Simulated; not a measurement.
# Property card for SiO2

Theory: DFT PBE, scalar-relativistic, plane waves, PAW.

Settings: cutoff 420 eV, Γ-centred mesh 6×6×4 on the computed 9-atom cell, Gaussian smearing of 0.02 eV; no spin polarisation.

The structure is relaxed at this level of theory with its symmetry kept.

```
Si O
1.0
     5.01843    0.00000    0.00000
    -2.50922    4.34609    0.00000
     0.00000    0.00000    5.50950
Si O
3 6
Direct
  0.00000 0.47642 0.33333
  0.52358 0.52358 0.00000
  0.47642 0.00000 0.66667
  0.15837 0.74396 0.53898
  0.58559 0.84163 0.87232
  0.25604 0.41441 0.20565
  0.41441 0.25604 0.79435
  0.84163 0.58559 0.12768
  0.74396 0.15837 0.46102
```

Formation energy from the elements' standard states (uncorrected)?

-2.776 eV/atom.

Kohn–Sham band gap?

5.68 eV, indirect from (0.323, 0.333, 0.000) to Γ.

Löwdin character of the top 1 eV of the valence band?

O 2p 97 %.

Löwdin character of the lowest 1 eV of the conduction band?

Si 3s 47 %, O 2s 22 %, Si 3p 13 %, unprojected 12 %.

Electron masses at the edge by Cartesian direction of the standard setting (m_e; degenerate bands sorted by energy; no spin-orbit coupling)?

x: 0.51; y: 0.51; z: 0.50.

Hole masses at the edge by Cartesian direction of the standard setting (m_e; degenerate bands sorted by energy; no spin-orbit coupling)?

x: 9.2; y: 7.8; z: 1.5.

Electronic dielectric constant xx, yy, zz of the standard setting (independent particles)?

2.5, 2.5, 2.5.

Bader charges (e)?

Si (3 in the cell) 3.30, O (6 in the cell) -1.65.

Timing: 14 of the runs behind this (inputs of 2 to 9 atoms) took 1.4 s to 5.6 min of wall time each (median 36 s), on 1 to 2 threads of various Arm Neoverse and Intel Xeon processors (where recorded). Among them: PBE cell relaxation, 23 s on 2 threads; PBE fixed-volume relaxation (7 runs), 27 to 50 s each on 2 threads; PBE single point, 94 s on 2 threads. The times give a sense of scale, and aren't a controlled comparison. Some hosts were shared, and the program was a development build.
